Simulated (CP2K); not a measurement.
# Ti2Ag (I4/mmm) in CP2K: equation of state

Aim: energy against volume of Ti2Ag in PBEsol, for its equilibrium volume and stiffness.

Everything below comes from runs of CP2K 2026.2. Logs are shortened: lines on timing, memory, paths and dates and some standing lists are left out, and cuts for length are marked.

**1. The crystal as given**

It takes space group I4/mmm (No. 139, tetragonal). Conventional cell: a = 2.945 Å, b = 2.945 Å, c = 11.824 Å, α = 90.00°, β = 90.00°, γ = 90.00°. Around Ag (site symmetry 4/mmm) lie 8 Ti at 2.91 Å and 4 Ag at 2.95 Å. Ti (site symmetry 4mm) is surrounded by 8 Ti at 2.79 to 2.95 Å and 4 Ag at 2.91 Å.

The cell comes from a database or a generator and needn't be the stable form of this composition.

**2. Single point, PBEsol, 17.10 Å³/atom**

File ti2ag_eos.inp:

```
&GLOBAL
  PROJECT ti2ag_eos
  RUN_TYPE ENERGY_FORCE
  PRINT_LEVEL LOW
&END GLOBAL
&FORCE_EVAL
  METHOD QS
  STRESS_TENSOR ANALYTICAL
  &DFT
    BASIS_SET_FILE_NAME BASIS_MOLOPT_UZH
    POTENTIAL_FILE_NAME POTENTIAL_UZH
    &MGRID
      CUTOFF 450
      REL_CUTOFF 60
      NGRIDS 4
    &END MGRID
    &QS
      METHOD GPW
      EPS_DEFAULT 1.0E-10
    &END QS
    &KPOINTS
      SCHEME MONKHORST-PACK 13 13 13
      GAMMA_CENTERED T
      SYMMETRY T
      SYMMETRY_BACKEND SPGLIB
    &END KPOINTS
    &SCF
      SCF_GUESS ATOMIC
      EPS_SCF 1.0E-6
      MAX_SCF 100
      ADDED_MOS 21
      CHOLESKY OFF
      EPS_EIGVAL 1.0E-7
      &DIAGONALIZATION ON
        ALGORITHM STANDARD
      &END DIAGONALIZATION
      &MIXING ON
        METHOD BROYDEN_MIXING
        ALPHA 0.4
        BETA 1.5
        NBUFFER 8
      &END MIXING
      &SMEAR ON
        METHOD FERMI_DIRAC
        ELECTRONIC_TEMPERATURE 580.23
      &END SMEAR
    &END SCF
    &XC
      &XC_FUNCTIONAL
        &GGA_X_PBE_SOL
        &END GGA_X_PBE_SOL
        &GGA_C_PBE_SOL
        &END GGA_C_PBE_SOL
      &END XC_FUNCTIONAL
    &END XC
    &PRINT
      &KPOINTS ON
      &END KPOINTS
      &MULLIKEN ON
      &END MULLIKEN
      &MO ON
        ENERGIES T
        OCCUPATION_NUMBERS T
        &EACH
          QS_SCF 0
        &END EACH
        ADD_LAST NUMERIC
      &END MO
    &END PRINT
  &END DFT
  &SUBSYS
    &CELL
      ABC 6.2680718788 6.2680718787 6.2680718787
      ALPHA_BETA_GAMMA 152.8230133482 152.8230133482 38.8126320782
      PERIODIC XYZ
    &END CELL
    &COORD
      SCALED
      Ag  0.0000000000 0.0000000000 0.0000000000
      Ti  0.6715106200 0.6715106200 0.0000000000
      Ti  0.3284893800 0.3284893800 0.0000000000
    &END COORD
    &KIND Ag
      BASIS_SET TZVP-MOLOPT-PBE-GTH-q11
      POTENTIAL GTH-PBE-q11
    &END KIND
    &KIND Ti
      BASIS_SET TZVP-MOLOPT-PBE-GTH-q12
      POTENTIAL GTH-PBE-q12
    &END KIND
    &PRINT
      &ATOMIC_COORDINATES ON
      &END ATOMIC_COORDINATES
      &CELL ON
      &END CELL
      &SYMMETRY ON
      &END SYMMETRY
    &END PRINT
  &END SUBSYS
  &PRINT
    &FORCES ON
    &END FORCES
    &STRESS_TENSOR ON
    &END STRESS_TENSOR
  &END PRINT
&END FORCE_EVAL
```

Potentials or basis: POTENTIAL_UZH Ag GTH-PBE-q11, Ti GTH-PBE-q12; TZVP-MOLOPT-PBE-GTH basis.

Started as:

```console
$ OMP_NUM_THREADS=1 cp2k.psmp -i ti2ag_eos.inp -o ti2ag_eos.out
```

ti2ag_eos.out:

```text

 CP2K| version string:                                       CP2K version 2026.2
 CP2K| Input file name                                             ti2ag_eos.inp

 GLOBAL| Force Environment number                                              1
 GLOBAL| Basis set file name                                    BASIS_MOLOPT_UZH
 GLOBAL| Potential file name                                       POTENTIAL_UZH
 GLOBAL| MM Potential file name                                     MM_POTENTIAL
 GLOBAL| Coordinate file name                                      __STD_INPUT__
 GLOBAL| Method name                                                        CP2K
 GLOBAL| Project name                                                  ti2ag_eos
 GLOBAL| Run type                                                   ENERGY_FORCE
 GLOBAL| FFT library                                                       FFTW3
[... 8 lines left out ...]
 GLOBAL| CPU model name                                                  UNKNOWN

 CELL| Volume [angstrom^3]:                                            51.285989
 CELL| Vector a [angstrom]:       6.268     0.000     0.000   |a| =     6.268072
 CELL| Vector b [angstrom]:       4.884     3.929     0.000   |b| =     6.268072
 CELL| Vector c [angstrom]:      -5.576    -1.964     2.083   |c| =     6.268072
 CELL| Angle (b,c), alpha [degree]:                                   152.823013
 CELL| Angle (a,c), beta  [degree]:                                   152.823013
 CELL| Angle (a,b), gamma [degree]:                                    38.812632
 CELL| Numerically orthorhombic:                                              NO
 CELL| Periodicity                                                           XYZ

 CELL_REF| Volume [angstrom^3]:                                        51.285989
 CELL_REF| Vector a [angstrom     6.268     0.000     0.000   |a| =     6.268072
 CELL_REF| Vector b [angstrom     4.884     3.929     0.000   |b| =     6.268072
 CELL_REF| Vector c [angstrom    -5.576    -1.964     2.083   |c| =     6.268072
 CELL_REF| Angle (b,c), alpha [degree]:                               152.823013
 CELL_REF| Angle (a,c), beta  [degree]:                               152.823013
 CELL_REF| Angle (a,b), gamma [degree]:                                38.812632
 CELL_REF| Numerically orthorhombic:                                          NO
 CELL_REF| Periodicity                                                       XYZ

[... 8 lines left out ...]
 TOTAL NUMBERS AND MAXIMUM NUMBERS

  Total number of            - Atomic kinds:                                   2
                             - Atoms:                                          3
                             - Shell sets:                                     3
                             - Shells:                                        32
                             - Primitive Cartesian functions:                 17
                             - Cartesian basis functions:                    122
                             - Spherical basis functions:                    104

[... 112 lines left out ...]
     3 Broy./Diag. 0.40E+00   26.4     0.03499993      -154.2424346210  1.58E+00
     4 Broy./Diag. 0.40E+00   26.2     0.04085937      -153.1949876140  1.05E+00
     5 Broy./Diag. 0.40E+00   28.6     0.03793659      -152.7677690154  4.27E-01
     6 Broy./Diag. 0.40E+00   28.5     0.00273497      -153.0217968779 -2.54E-01
     7 Broy./Diag. 0.40E+00   28.4     0.00196586      -152.9999522214  2.18E-02
     8 Broy./Diag. 0.40E+00   28.3     0.00104864      -153.0077404811 -7.79E-03
     9 Broy./Diag. 0.40E+00   28.2     0.00016446      -153.0047342023  3.01E-03
    10 Broy./Diag. 0.40E+00   28.4     0.00028831      -153.0061433646 -1.41E-03
    11 Broy./Diag. 0.40E+00   28.6     0.00005157      -153.0060618965  8.15E-05
    12 Broy./Diag. 0.40E+00   28.7     0.00001169      -153.0060655863 -3.69E-06
    13 Broy./Diag. 0.40E+00   28.7     0.00000590      -153.0060811885 -1.56E-05
    14 Broy./Diag. 0.40E+00   28.7     0.00000334      -153.0060890474 -7.86E-06
    15 Broy./Diag. 0.40E+00   26.5     0.00000086      -153.0060920398 -2.99E-06

  *** SCF run converged in    15 steps ***

  Electronic density on regular grids:        -34.9999999969        0.0000000031
  Core density on regular grids:               34.9999999974       -0.0000000026
  Total charge density on r-space grids:        0.0000000005
  Total charge density g-space grids:           0.0000000005

  Overlap energy of the core charge distribution:               0.00000000027325
  Self energy of the core charge distribution:               -272.86241381012690
  Core Hamiltonian energy:                                     73.96493057343139
  Hartree energy:                                              66.04086058732236
  Exchange-correlation energy:                                -20.14884414428038
  Electronic entropic energy:                                  -0.00062524612660
  Fermi energy:                                                 0.36971723213208

  Total energy:                                              -153.00609203977700
  Total energy (extrapolated to T->0):                       -153.00577941671369

 MO| EIGENVALUES AND OCCUPATION NUMBERS FOR K POINT 1
 MO|
 MO|  Index      Eigenvalue [a.u.]        Eigenvalue [eV]             Occupation
 MO|      1              -1.717718             -46.741488               2.000000
 MO|      2              -1.713140             -46.616912               2.000000
 MO|      3              -0.851249             -23.163666               2.000000
 MO|      4              -0.842951             -22.937865               2.000000
 MO|      5              -0.842390             -22.922593               2.000000
 MO|      6              -0.836612             -22.765377               2.000000
[... 616 lines left out ...]
 MO|     38               1.122337              30.540349               0.000000
 MO|     39               1.171711              31.883888               0.000000
 MO| Sum:                                                              34.030243
 MO| E(Fermi):            0.369717 a.u.         10.060518 eV

 [... the levels of further k-points ...]

 !-----------------------------------------------------------------------------!
                     Mulliken Population Analysis

 #  Atom  Element  Kind  Atomic population                           Net charge
       1     Ag       1         11.016241                             -0.016241
       2     Ti       2         11.991881                              0.008119
       3     Ti       2         11.991877                              0.008123
 # Total charge                             35.000000                  0.000000

 !-----------------------------------------------------------------------------!

 ENERGY| Total FORCE_EVAL ( QS ) energy [hartree]           -153.006089332724287

 FORCES| Atomic forces [hartree/bohr]
 FORCES|   Atom     x               y               z               |f|
 FORCES|      1 -7.45614519E-09  1.69776220E-09 -4.02844696E-11   7.64709882E-09
 FORCES|      2  2.79224763E-04  9.83586648E-05  2.09787857E-08   2.96042050E-04
 FORCES|      3 -2.79217362E-04 -9.83603819E-05 -2.09384428E-08   2.96035640E-04
 FORCES| Sum    -5.49460987E-11 -1.92935594E-11  5.84502285E-14
 FORCES| Total atomic force                                       5.82350291E-11

 STRESS| Analytical stress tensor [bar]
 STRESS|                        x                   y                   z
 STRESS|      x       -2.64868192240E+04   1.48467428965E+03   4.11560933751E+00
 STRESS|      y        1.48467428965E+03  -3.01782976383E+04   1.45355840593E+00
 STRESS|      z        4.11560933751E+00   1.45355840593E+00  -3.06990544112E+04
 STRESS| 1/3 Trace                                            -2.91213904245E+04
 STRESS| Determinant                                          -2.44709173527E+13

 STRESS| Eigenvectors and eigenvalues of the analytical stress tensor [bar]
 STRESS|                        1                   2                   3
 STRESS| Eigenvalues  -3.07013156988E+04  -3.06990584290E+04  -2.59637971457E+04
 STRESS|      x          -0.332262075347     -0.001385833527      0.943186085961
 STRESS|      y           0.943185823341      0.001159755853      0.332263686874
 STRESS|      z          -0.001554327741      0.999998367215      0.000921755650
```

Run time: 7.9 min. Hardware: 1 thread of Arm Neoverse V2, shared host; peak memory 0.85 GiB.

Results:

```
Free energy            : -4163.5074 eV
Pressure               : -2.9 GPa
Largest force          : 0.015 eV/Å
Band gap on the k mesh : none (metal or under the smearing width)
Mulliken charges       : Ag -0.02; Ti +0.01 e
```

Caveat: Mulliken charges move with the basis; the potentials were made for another functional, which shifts forces and pressure; the basis of atomic orbitals isn't converged, which shifts pressures, moduli and gaps.

**3. Single point, PBEsol, 16.75 Å³/atom (volume scaled by 0.98)**

ti2ag_eos.inp, as its differences from that of step 2:

```diff
@@ -11,2 +11,3 @@
     POTENTIAL_FILE_NAME POTENTIAL_UZH
+    WFN_RESTART_FILE_NAME previous-RESTART.kp
     &MGRID
@@ -27,3 +28,3 @@
     &SCF
-      SCF_GUESS ATOMIC
+      SCF_GUESS RESTART
       EPS_SCF 1.0E-6
@@ -72,4 +73,4 @@
     &CELL
-      ABC 6.2680718788 6.2680718787 6.2680718787
-      ALPHA_BETA_GAMMA 152.8230133482 152.8230133482 38.8126320782
+      ABC 6.2260030147 6.2260030146 6.2260030147
+      ALPHA_BETA_GAMMA 152.8230133485 152.8230133480 38.8126320781
       PERIODIC XYZ
```

Potentials or basis: POTENTIAL_UZH Ag GTH-PBE-q11, Ti GTH-PBE-q12; TZVP-MOLOPT-PBE-GTH basis.

Started as:

```console
$ OMP_NUM_THREADS=1 cp2k.psmp -i ti2ag_eos.inp -o ti2ag_eos.out
```

Run time: 6.3 min. Hardware: 1 thread of Arm Neoverse V2, shared host; peak memory 0.87 GiB.

It converged, with:

| Property | Result |
| --- | --- |
| Free energy | -4163.5185 eV |
| Pressure | -0.5 GPa |
| Largest force | 0.027 eV/Å |
| Band gap on the k mesh | none (metal or under the smearing width) |
| Mulliken charges | Ag -0.04; Ti +0.02 e |

Caveat: Mulliken charges move with the basis; the potentials were made for another functional, which shifts forces and pressure; the basis of atomic orbitals isn't converged, which shifts pressures, moduli and gaps.

**4. Single point, PBEsol, 17.44 Å³/atom (volume scaled by 1.02)**

ti2ag_eos.inp, as its differences from that of step 3:

```diff
@@ -73,4 +73,4 @@
     &CELL
-      ABC 6.2260030147 6.2260030146 6.2260030147
-      ALPHA_BETA_GAMMA 152.8230133485 152.8230133480 38.8126320781
+      ABC 6.3095834984 6.3095834983 6.3095834983
+      ALPHA_BETA_GAMMA 152.8230133483 152.8230133483 38.8126320780
       PERIODIC XYZ
```

Started as:

```console
$ OMP_NUM_THREADS=1 cp2k.psmp -i ti2ag_eos.inp -o ti2ag_eos.out
```

Run time: 5.9 min. Hardware: 1 thread of Arm Neoverse V2, shared host; peak memory 0.86 GiB.

It converged, with:

* Free energy: -4163.4821 eV
* Pressure: -5.1 GPa
* Largest force: 0.072 eV/Å
* Band gap on the k mesh: none (metal or under the smearing width)

Caveat: Mulliken charges move with the basis; the potentials were made for another functional, which shifts forces and pressure; the basis of atomic orbitals isn't converged, which shifts pressures, moduli and gaps.

**5. Single point, PBEsol, 16.41 Å³/atom (volume scaled by 0.96)**

ti2ag_eos.inp, as its differences from that of step 4:

```diff
@@ -73,4 +73,4 @@
     &CELL
-      ABC 6.3095834984 6.3095834983 6.3095834983
-      ALPHA_BETA_GAMMA 152.8230133483 152.8230133483 38.8126320780
+      ABC 6.1833578201 6.1833578200 6.1833578201
+      ALPHA_BETA_GAMMA 152.8230133483 152.8230133479 38.8126320780
       PERIODIC XYZ
```

Started as:

```console
$ OMP_NUM_THREADS=1 cp2k.psmp -i ti2ag_eos.inp -o ti2ag_eos.out
```

Wall time 6.4 min (1 thread of Arm Neoverse V2, shared host); peak memory 0.87 GiB.

The run converged. Its results:

```
Free energy            : -4163.5133 eV
Pressure               : 2.2 GPa
Largest force          : 0.068 eV/Å
Band gap on the k mesh : none (metal or under the smearing width)
Mulliken charges       : Ag -0.07; Ti +0.03 e
```

Caveat: Mulliken charges move with the basis; the potentials were made for another functional, which shifts forces and pressure; the basis of atomic orbitals isn't converged, which shifts pressures, moduli and gaps.

**6. Single point, PBEsol, 17.78 Å³/atom (volume scaled by 1.04)**

ti2ag_eos.inp, as its differences from that of step 5:

```diff
@@ -73,4 +73,4 @@
     &CELL
-      ABC 6.1833578201 6.1833578200 6.1833578201
-      ALPHA_BETA_GAMMA 152.8230133483 152.8230133479 38.8126320780
+      ABC 6.3505559678 6.3505559678 6.3505559678
+      ALPHA_BETA_GAMMA 152.8230133481 152.8230133487 38.8126320784
       PERIODIC XYZ
```

Potentials or basis: POTENTIAL_UZH Ag GTH-PBE-q11, Ti GTH-PBE-q12; TZVP-MOLOPT-PBE-GTH basis.

Started as:

```console
$ OMP_NUM_THREADS=1 cp2k.psmp -i ti2ag_eos.inp -o ti2ag_eos.out
```

Wall time 6 min (1 thread of Arm Neoverse V2, shared host); peak memory 0.86 GiB.

Results (log left out):

* Free energy: -4163.4433 eV
* Pressure: -7.0 GPa
* Largest force: 0.114 eV/Å
* Band gap on the k mesh: none (metal or under the smearing width)
* Mulliken charges: Ag +0.02; Ti -0.01 e

Caveat: Mulliken charges move with the basis; the potentials were made for another functional, which shifts forces and pressure; the basis of atomic orbitals isn't converged, which shifts pressures, moduli and gaps.

**7. Single point, PBEsol, 16.07 Å³/atom (volume scaled by 0.94)**

ti2ag_eos.inp, as its differences from that of step 6:

```diff
@@ -73,4 +73,4 @@
     &CELL
-      ABC 6.3505559678 6.3505559678 6.3505559678
-      ALPHA_BETA_GAMMA 152.8230133481 152.8230133487 38.8126320784
+      ABC 6.1401161409 6.1401161408 6.1401161408
+      ALPHA_BETA_GAMMA 152.8230133486 152.8230133479 38.8126320780
       PERIODIC XYZ
```

Started as:

```console
$ OMP_NUM_THREADS=1 cp2k.psmp -i ti2ag_eos.inp -o ti2ag_eos.out
```

Run time: 6.4 min. Hardware: 1 thread of Arm Neoverse V2, shared host; peak memory 0.87 GiB.

The run converged. Its results:

```
Free energy            : -4163.4900 eV
Pressure               : 5.2 GPa
Largest force          : 0.110 eV/Å
Band gap on the k mesh : none (metal or under the smearing width)
Mulliken charges       : Ag -0.10; Ti +0.05 e
```

Caveat: Mulliken charges move with the basis; the potentials were made for another functional, which shifts forces and pressure; the basis of atomic orbitals isn't converged, which shifts pressures, moduli and gaps.

**8. Single point, PBEsol, 18.12 Å³/atom (volume scaled by 1.06)**

ti2ag_eos.inp, as its differences from that of step 7:

```diff
@@ -73,4 +73,4 @@
     &CELL
-      ABC 6.1401161409 6.1401161408 6.1401161408
-      ALPHA_BETA_GAMMA 152.8230133486 152.8230133479 38.8126320780
+      ABC 6.3910064595 6.3910064594 6.3910064595
+      ALPHA_BETA_GAMMA 152.8230133479 152.8230133481 38.8126320785
       PERIODIC XYZ
```

Started as:

```console
$ OMP_NUM_THREADS=1 cp2k.psmp -i ti2ag_eos.inp -o ti2ag_eos.out
```

Run time: 6.6 min. Hardware: 1 thread of Arm Neoverse V2, shared host; peak memory 0.85 GiB.

Results (log left out):

| Item | Value |
| --- | --- |
| Free energy | -4163.3927 eV |
| Pressure | -8.7 GPa |
| Largest force | 0.155 eV/Å |
| Band gap on the k mesh | none (metal or under the smearing width) |
| Mulliken charges | Ag +0.04; Ti -0.02 e |

Caveat: Mulliken charges move with the basis; the potentials were made for another functional, which shifts forces and pressure; the basis of atomic orbitals isn't converged, which shifts pressures, moduli and gaps.

**9. Equation of state, PBEsol**

Potentials or basis: POTENTIAL_UZH Ag GTH-PBE-q11, Ti GTH-PBE-q12; TZVP-MOLOPT-PBE-GTH basis.

This step only gathers the single runs of the series.

Results:

```yaml
Equilibrium_volume: 16.69 Å³/atom
Bulk_modulus_at_fixed_shape_and_positions: 126 GPa
Pressure_derivative_of_the_bulk_modulus: 4.1
```

Energy against volume, from the lowest point:
```
volume (Å³/atom)  energy (meV/atom)
          16.070               9.50
          16.412               1.73
          16.753               0.00
          17.095               3.69
          17.437              12.15
          17.779              25.08
          18.121              41.93
```

Caveat: the cell was scaled at fixed shape and fractional positions, which overstates the stiffness of a crystal with free parameters, most of all of layers and chains; the potentials were made for another functional, which shifts forces and pressure; the basis of atomic orbitals isn't converged, which shifts pressures, moduli and gaps.
